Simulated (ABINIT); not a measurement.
# SrFeO3 (Pm-3m) in ABINIT: equation of state

Aim: energy against volume of SrFeO3 in PBEsol, for its equilibrium volume and stiffness.

All numbers are computed with ABINIT 10.8.3 (patched build); they aren't measurements. Logs are shortened: lines on timing, memory, paths and dates and some standing lists are left out, and cuts for length are marked. The log counts tension as positive stress, the text compression.

### Step 1. The structure

Symmetry: Pm-3m, No. 221, cubic system. The conventional cell has a = 3.829 Å, b = 3.829 Å, c = 3.829 Å, α = 90.00°, β = 90.00°, γ = 90.00°. Sr (site symmetry m-3m) has 12 O at 2.71 Å as nearest neighbours. Fe (site symmetry m-3m) is surrounded by 6 O at 1.91 Å. O (site symmetry 4/mmm) has 2 Fe at 1.91 Å as nearest neighbours.

The cell is a database's computed one.

### Step 2. Equation of state, PBEsol, collinear spin, ferromagnetic start

run.abi

```
# Datasets: one volume each
ndtset 7
scalecart1 3*0.9795861087
scalecart2 3*0.9864848297
scalecart3 3*0.9932883884
scalecart4 3*1.0000000000
scalecart5 3*1.0066227096
scalecart6 3*1.0131594038
scalecart7 3*1.0196128224

# Pseudopotentials
pp_dirpath "./"
pseudos "Sr.GGA_PBE-JTH.xml, Fe.GGA_PBE-JTH.xml, O.GGA_PBE-JTH.xml"

# Structure
acell 3*1.0 Angstrom
rprim
     3.8288137933     0.0000000000     0.0000000000
     0.0000000000     3.8288137933     0.0000000000
     0.0000000000     0.0000000000     3.8288137933
ntypat 3
znucl 38 26 8
natom 5
typat 1 2 3 3 3
xred
     0.0000000000     0.0000000000     0.0000000000
     0.5000000000     0.5000000000     0.5000000000
     0.5000000000     0.5000000000     0.0000000000
     0.5000000000     0.0000000000     0.5000000000
     0.0000000000     0.5000000000     0.5000000000

# Plane-wave basis
ecut 26.0
pawecutdg 48.0
pawxcdev 0

# k points
kptopt 1
ngkpt 7 7 7
nshiftk 1
shiftk 0.0 0.0 0.0

# Exchange and correlation
ixc -116133

# Bands and occupations
nband 28
occopt 3
tsmear 0.05 eV

# Spin
nsppol 2
spinat
     0.0000000000     0.0000000000     0.0000000000
     0.0000000000     0.0000000000     3.0000000000
     0.0000000000     0.0000000000     0.0000000000
     0.0000000000     0.0000000000     0.0000000000
     0.0000000000     0.0000000000     0.0000000000

# SCF cycle
nstep 100
tolvrs 1.0e-9

# Output
iomode 3
prtwf 0
prtden 0
prteig 0
prtebands 0
enunit 2
```

Potentials or basis: JTH PAW PBE v2.0.

Started as:

```console
mpirun --bind-to none -np 4 abinit run.abi > log 2>&1
```

run.abo:

```text
.Version 10.8.3 of ABINIT
 DATASET    1 : space group Pm -3 m (#221); Bravais cP (primitive cubic)
================================================================================
 Values of the parameters that define the memory need for DATASET  1.
     intxc =       0    ionmov =       0      iscf =      17    lmnmax =      18
     lnmax =       6     mgfft =      36  mpssoang =       3    mqgrid =    3001
     natom =       5  nloc_mem =       2    nspden =       2   nspinor =       1
    nsppol =       2      nsym =      48    n1xccc =       1    ntypat =       3
    occopt =       3   xclevel =       2
       mpw =        2278          nfft =       46656          nkpt =          20
Pmy_natom=         2
 PAW method is used; the additional fine FFT grid is defined by:
   mgfftf=        48    nfftf =    110592
================================================================================
================================================================================
[... 77 lines left out ...]
================================================================================
 Values of the parameters that define the memory need for DATASET  7.
     intxc =       0    ionmov =       0      iscf =      17    lmnmax =      18
     lnmax =       6     mgfft =      36  mpssoang =       3    mqgrid =    3001
     natom =       5  nloc_mem =       2    nspden =       2   nspinor =       1
    nsppol =       2      nsym =      48    n1xccc =       1    ntypat =       3
    occopt =       3   xclevel =       2
       mpw =        2558          nfft =       46656          nkpt =          20
Pmy_natom=         2
 PAW method is used; the additional fine FFT grid is defined by:
   mgfftf=        48    nfftf =    110592
================================================================================
================================================================================

--------------------------------------------------------------------------------
------------- Echo of variables that govern the present computation ------------
--------------------------------------------------------------------------------
 -outvars: echo values of preprocessed input variables --------
            acell      1.8897261259E+00  1.8897261259E+00  1.8897261259E+00 Bohr
              amu      8.76200000E+01  5.58470000E+01  1.59994000E+01
             ecut      2.60000000E+01 Hartree
           enunit           2
              ixc     -116133
           jdtset        1    2    3    4    5    6    7
         kptrlatt        7    0    0      0    7    0      0    0    7
          kptrlen1     4.96139462E+01
          kptrlen2     4.99633517E+01
          kptrlen3     5.03079374E+01
          kptrlen4     5.06478662E+01
          kptrlen5     5.09832923E+01
          kptrlen6     5.13143619E+01
          kptrlen7     5.16412138E+01
            natom           5
            nband          28
           ndtset           7
            ngfft          36      36      36
          ngfftdg          48      48      48
             nkpt          20
           nspden           2
           nsppol           2
            nstep         100
             nsym          48
           ntypat           3
           occopt           3
        pawecutdg      4.80000000E+01 Hartree
         pawxcdev           0
           prtden           0
        prtebands           0
           prteig           0
            prtwf           0
            rprim1     3.7506528047E+00  0.0000000000E+00  0.0000000000E+00
                       0.0000000000E+00  3.7506528047E+00  0.0000000000E+00
                       0.0000000000E+00  0.0000000000E+00  3.7506528047E+00
            rprim2     3.7770667228E+00  0.0000000000E+00  0.0000000000E+00
                       0.0000000000E+00  3.7770667228E+00  0.0000000000E+00
                       0.0000000000E+00  0.0000000000E+00  3.7770667228E+00
            rprim3     3.8031162822E+00  0.0000000000E+00  0.0000000000E+00
                       0.0000000000E+00  3.8031162822E+00  0.0000000000E+00
                       0.0000000000E+00  0.0000000000E+00  3.8031162822E+00
            rprim4     3.8288137933E+00  0.0000000000E+00  0.0000000000E+00
                       0.0000000000E+00  3.8288137933E+00  0.0000000000E+00
                       0.0000000000E+00  0.0000000000E+00  3.8288137933E+00
            rprim5     3.8541709152E+00  0.0000000000E+00  0.0000000000E+00
                       0.0000000000E+00  3.8541709152E+00  0.0000000000E+00
                       0.0000000000E+00  0.0000000000E+00  3.8541709152E+00
            rprim6     3.8791987001E+00  0.0000000000E+00  0.0000000000E+00
                       0.0000000000E+00  3.8791987001E+00  0.0000000000E+00
                       0.0000000000E+00  0.0000000000E+00  3.8791987001E+00
            rprim7     3.9039076382E+00  0.0000000000E+00  0.0000000000E+00
                       0.0000000000E+00  3.9039076382E+00  0.0000000000E+00
[... 70 lines left out ...]
                       0.0000000000E+00  3.6416637361E+00  3.6416637361E+00
            xcart6     0.0000000000E+00  0.0000000000E+00  0.0000000000E+00
                       3.6653115656E+00  3.6653115656E+00  3.6653115656E+00
                       3.6653115656E+00  3.6653115656E+00  0.0000000000E+00
                       3.6653115656E+00  0.0000000000E+00  3.6653115656E+00
                       0.0000000000E+00  3.6653115656E+00  3.6653115656E+00
            xcart7     0.0000000000E+00  0.0000000000E+00  0.0000000000E+00
                       3.6886581285E+00  3.6886581285E+00  3.6886581285E+00
                       3.6886581285E+00  3.6886581285E+00  0.0000000000E+00
                       3.6886581285E+00  0.0000000000E+00  3.6886581285E+00
                       0.0000000000E+00  3.6886581285E+00  3.6886581285E+00
             xred      0.0000000000E+00  0.0000000000E+00  0.0000000000E+00
                       5.0000000000E-01  5.0000000000E-01  5.0000000000E-01
                       5.0000000000E-01  5.0000000000E-01  0.0000000000E+00
                       5.0000000000E-01  0.0000000000E+00  5.0000000000E-01
                       0.0000000000E+00  5.0000000000E-01  5.0000000000E-01
            znucl       38.00000   26.00000    8.00000

================================================================================

 chkinp: Checking input parameters for consistency, jdtset=   1.

 chkinp: Checking input parameters for consistency, jdtset=   2.
[... 31 lines left out ...]
 getcut: wavevector=  0.0000  0.0000  0.0000  ngfft=  36  36  36
         ecut(hartree)=     26.000   => boxcut(ratio)=   2.21281

 getcut : COMMENT -
  Note that boxcut > 2.2 ; recall that boxcut=Gcut(box)/Gcut(sphere) = 2
  is sufficient for exact treatment of convolution.
  Such a large boxcut is a waste : you could raise ecut
  e.g. ecut=   31.827557 Hartrees makes boxcut=2

 Fine grid specifications (used for densities):

 getcut: wavevector=  0.0000  0.0000  0.0000  ngfft=  48  48  48
         ecut(hartree)=     48.000   => boxcut(ratio)=   2.17145

--- Pseudopotential description ------------------------------------------------
- pspini: atom type   1  psp file is ./Sr.GGA_PBE-JTH.xml
 Pseudopotential format is: paw10
 basis_size (lnmax)=  6 (lmn_size= 18), orbitals=   0   0   1   1   2   2
 Spheres core radius: rc_sph= 2.20669967
 Shapefunction is SIN type: shapef(r)=[sin(pi*r/rshp)/(pi*r/rshp)]**2
 Radius for shape functions =  1.70850426
 Compensation charge density is not taken into account in XC energy/potential

- pspini: atom type   2  psp file is ./Fe.GGA_PBE-JTH.xml
 Pseudopotential format is: paw10
 basis_size (lnmax)=  6 (lmn_size= 18), orbitals=   0   0   1   1   2   2
 Spheres core radius: rc_sph= 2.11531574
 Shapefunction is SIN type: shapef(r)=[sin(pi*r/rshp)/(pi*r/rshp)]**2
 Radius for shape functions =  1.80687083
 Compensation charge density is not taken into account in XC energy/potential

- pspini: atom type   3  psp file is ./O.GGA_PBE-JTH.xml
 Pseudopotential format is: paw10
 basis_size (lnmax)=  4 (lmn_size=  8), orbitals=   0   0   1   1
 Spheres core radius: rc_sph= 1.41465230
 Shapefunction is SIN type: shapef(r)=[sin(pi*r/rshp)/(pi*r/rshp)]**2
 Radius for shape functions =  1.20231231
 Compensation charge density is not taken into account in XC energy/potential

   2.99970671E+03                                ecore*ucvol(ha*bohr**3)
--------------------------------------------------------------------------------

================================================================================

--- !BeginCycle
iteration_state: {dtset: 1, }
solver: {iscf: 17, nstep: 100, nline: 4, wfoptalg: 10, }
tolerances: {tolvrs: 1.00E-09, }
...
[... 1775 lines left out ...]
-Cartesian components of stress tensor (GPa)         [Pressure= -1.2175E+01 GPa]
- sigma(1 1)=  1.21745751E+01  sigma(3 2)=  0.00000000E+00
- sigma(2 2)=  1.21745751E+01  sigma(3 1)=  0.00000000E+00
- sigma(3 3)=  1.21745751E+01  sigma(2 1)=  0.00000000E+00

== END DATASET(S) ==============================================================
================================================================================

 -outvars: echo values of variables after computation  --------
            acell      1.8897261259E+00  1.8897261259E+00  1.8897261259E+00 Bohr
           etotal1    -2.0382345993E+02
           etotal2    -2.0382403145E+02
           etotal3    -2.0382364365E+02
           etotal4    -2.0382244054E+02
           etotal5    -2.0382068635E+02
           etotal6    -2.0381851707E+02
           etotal7    -2.0381579209E+02
            fcart1    -0.0000000000E+00 -0.0000000000E+00 -0.0000000000E+00
                      -0.0000000000E+00 -0.0000000000E+00 -0.0000000000E+00
                      -0.0000000000E+00 -0.0000000000E+00 -0.0000000000E+00
                      -0.0000000000E+00 -0.0000000000E+00 -0.0000000000E+00
                      -0.0000000000E+00 -0.0000000000E+00 -0.0000000000E+00
            fcart2    -0.0000000000E+00 -0.0000000000E+00 -0.0000000000E+00
                      -0.0000000000E+00 -0.0000000000E+00 -0.0000000000E+00
                      -0.0000000000E+00 -0.0000000000E+00 -0.0000000000E+00
                      -0.0000000000E+00 -0.0000000000E+00 -0.0000000000E+00
                      -0.0000000000E+00 -0.0000000000E+00 -0.0000000000E+00
[... 80 lines left out ...]
           xangst5     0.0000000000E+00  0.0000000000E+00  0.0000000000E+00
                       1.9270854576E+00  1.9270854576E+00  1.9270854576E+00
                       1.9270854576E+00  1.9270854576E+00  0.0000000000E+00
                       1.9270854576E+00  0.0000000000E+00  1.9270854576E+00
                       0.0000000000E+00  1.9270854576E+00  1.9270854576E+00
           xangst6     0.0000000000E+00  0.0000000000E+00  0.0000000000E+00
                       1.9395993500E+00  1.9395993500E+00  1.9395993500E+00
                       1.9395993500E+00  1.9395993500E+00  0.0000000000E+00
                       1.9395993500E+00  0.0000000000E+00  1.9395993500E+00
                       0.0000000000E+00  1.9395993500E+00  1.9395993500E+00
           xangst7     0.0000000000E+00  0.0000000000E+00  0.0000000000E+00
                       1.9519538191E+00  1.9519538191E+00  1.9519538191E+00
                       1.9519538191E+00  1.9519538191E+00  0.0000000000E+00
                       1.9519538191E+00  0.0000000000E+00  1.9519538191E+00
                       0.0000000000E+00  1.9519538191E+00  1.9519538191E+00
             xred      0.0000000000E+00  0.0000000000E+00  0.0000000000E+00
                       5.0000000000E-01  5.0000000000E-01  5.0000000000E-01
                       5.0000000000E-01  5.0000000000E-01  0.0000000000E+00
                       5.0000000000E-01  0.0000000000E+00  5.0000000000E-01
                       0.0000000000E+00  5.0000000000E-01  5.0000000000E-01
 Calculation completed.
```

It took 10 min on 4 MPI ranks of AMD EPYC 7R43 (Zen 3), shared host; peak memory 0.76 GiB.

Results:

| Quantity | Value |
| --- | --- |
| Equilibrium volume | 10.79 Å³/atom (rough: see the caveat) |
| Bulk modulus | 172 GPa (rough) |

Energy against volume, from the lowest point:
| volume (Å³/atom) | energy (meV/atom) |
| --- | --- |
| 10.552 | 3.11 |
| 10.777 | 0.00 |
| 11.001 | 2.11 |
| 11.226 | 8.66 |
| 11.450 | 18.20 |
| 11.675 | 30.01 |
| 11.899 | 44.84 |

Caveat: pressures at fixed basis lie under the slope of the energies; the fit is doubtful: noisy points or a state that changes with volume; the PAW data sets were made with another functional, which shifts forces and pressure a little.
